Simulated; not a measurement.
Crystal: HfO2.

```xyz
3
Lattice="0.0000 2.5575 2.5575 2.5575 0.0000 2.5575 2.5575 2.5575 0.0000" Properties=species:S:1:pos:R:3 pbc="T T T"
Hf    0.0000    0.0000    0.0000
O     3.8363    3.8363    3.8363
O     1.2788    1.2788    1.2788
```

Measurements of this composition are mostly on another form, of space group No. 14.

Base run:

```yaml
Program: an electronic-structure code
Functional: r2SCAN
Potentials_or_basis: all-electron LAPW, scalar-relativistic
Cutoff: 343 eV (chosen from the basis error)
Basis_error_allowed: 0.002 eV/atom
k_mesh: 9 × 9 × 9
Occupations: fermi-dirac, width 0.05 eV
Spin: no spin polarisation
```

Its results: band gap on the k mesh 4.31 eV, indirect (least direct gap 4.42 eV); pressure -8.5 GPa.

The run is repeated on the same cell with these changes: functional from r2SCAN to PBEsol. What comes out?

Band gap on the k mesh 3.69 eV, indirect (least direct gap 3.81 eV); pressure -10.2 GPa.

r2SCAN gives the wider gap, since meta-GGAs in the generalised Kohn-Sham scheme recover part of the derivative discontinuity.

Caveats: spin-orbit coupling is left out, which moves the levels of the heavy elements; the mesh misses the band edges, which the band path finds closer together.

Wall time of the runs with 3 atoms in the input: PBEsol band structure, 13 s; r2SCAN band structure, 15 s. They ran on 2 threads of Arm Neoverse V1. Each time covers all that its run computed. The hosts were shared, so the times are rough. The program was a development build.
